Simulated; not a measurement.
# ZnGeAs₂ (I-42d)

These are results of DFT r2SCAN, scalar-relativistic, plane waves, PAW, not measurements.

Cutoff 500 eV; k points 8×8×8 on the computed 8-atom cell (Γ-centred); Gaussian smearing, width 0.02 eV; no spin polarisation.

The structure is relaxed at this level of theory with its symmetry kept. Whether it is the stable form of this composition wasn't checked.

```cif
data_structure
_symmetry_space_group_name_H-M 'I-42d'
_symmetry_Int_Tables_number 122
_cell_length_a 5.6739
_cell_length_b 5.6739
_cell_length_c 11.1976
_cell_angle_alpha 90.000
_cell_angle_beta 90.000
_cell_angle_gamma 90.000
_cell_volume 360.49
loop_
_atom_site_label
_atom_site_type_symbol
_atom_site_symmetry_multiplicity
_atom_site_Wyckoff_symbol
_atom_site_fract_x
_atom_site_fract_y
_atom_site_fract_z
_atom_site_occupancy
Zn1 Zn 4 a 0.00000 0.00000 0.00000 1
Ge1 Ge 4 b 0.50000 0.50000 0.00000 1
As1 As 8 d 0.25101 0.25000 0.12500 1
```

| Item | Value |
| --- | --- |
| Space group | I-42d (No. 122) |
| Volume per atom | 22.53 Å³ |
| Formation energy from the elements' standard states (uncorrected) | -0.228 eV/atom |
| Generalised Kohn–Sham band gap | 0.60 eV, direct at Γ |
| Löwdin character of the top 1 eV of the valence band | As 4p 84 %, unprojected 5 % |
| Löwdin character of the lowest 1 eV of the conduction band | As 4p 47 %, Ge 4s 22 %, Ge 4p 11 %, As 4s 7 %, unprojected 8 % |
| Electron masses at the edge by Cartesian direction of the standard setting (m_e; degenerate bands sorted by energy; no spin-orbit coupling) | x: 0.045; y: 0.045; z: 0.040 |
| Hole masses at the edge by Cartesian direction of the standard setting (m_e; degenerate bands sorted by energy; no spin-orbit coupling) | x: 0.32; y: 0.32; z: 0.040 |
| Bulk modulus | 70 GPa |
| Its pressure derivative | 4.6 |
| Bader charges (e) | Zn (2 in the cell) 0.57, Ge (2 in the cell) 0.53, As (4 in the cell) -0.55 |

Cost: 11 runs of about 34 core-minutes in all, on Intel Xeon 6975P-C (Granite Rapids) (shared hosts).